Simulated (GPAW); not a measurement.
Crystal: CuAu.

```
CELL_PARAMETERS angstrom
2.81075 0.00000 0.00000
0.00000 2.81075 0.00000
0.00000 0.00000 3.68500
ATOMIC_POSITIONS crystal
Au 0.00000 0.00000 0.00000
Cu 0.50000 0.50000 0.50000
```

* Program: GPAW 26.7.0
* Task: relaxation of cell and atoms
* Functional: PBEsol
* Dispersion: D3
* Potentials or basis: PAW data sets generated in the run's folder for this functional
* Cutoff: 600 eV
* Basis: pw
* k mesh: 9 × 9 × 7
* Occupations: fermi-dirac, width 0.05 eV
* Spin: no spin polarisation

At the start: pressure -6.1 GPa; volume 14.56 Å³/atom.

Problem. Where does the relaxation end?

Solution. Over 7 steps the energy falls by 10.6 meV/atom and the volume is 14.03 Å³/atom (-3.6 %); space group P4/mmm (No. 123, to 0.05 Å).

The path:
```
step  energy change (eV)  largest force (eV/Å)  pressure (GPa)  volume (Å³)
   1              0.0000                0.0000           -6.11        29.11
   2             -0.0111                0.0000           -4.33        28.77
   3             -0.0208                0.0000            0.41        27.98
   4             -0.0210                0.0000            0.02        28.04
   5             -0.0210                0.0000           -0.04        28.05
   6             -0.0212                0.0000           -0.19        28.08
   7             -0.0212                0.0000           -0.10        28.07
```

Final structure:
```
Au Cu
1.0
     2.76734    0.00000    0.00000
     0.00000    2.76734    0.00000
     0.00000    0.00000    3.66499
Au Cu
1 1
Direct
  0.00000 0.00000 0.00000
  0.50000 0.50000 0.50000
```

Caveat: with these Cu and Au data sets, volumes or pressures lay over 1.5 % or 2 GPa off other programs in two to four cells of ten; the real-space grid changes only in steps as the cell moves; pairwise dispersion overbinds metals, which lowers pressure and volume.

Cost: the PBEsol+D3 cell relaxation behind this (2 atoms in its input) took 2.4 min of wall time on one thread of Arm Neoverse V1. The host was shared with other jobs.
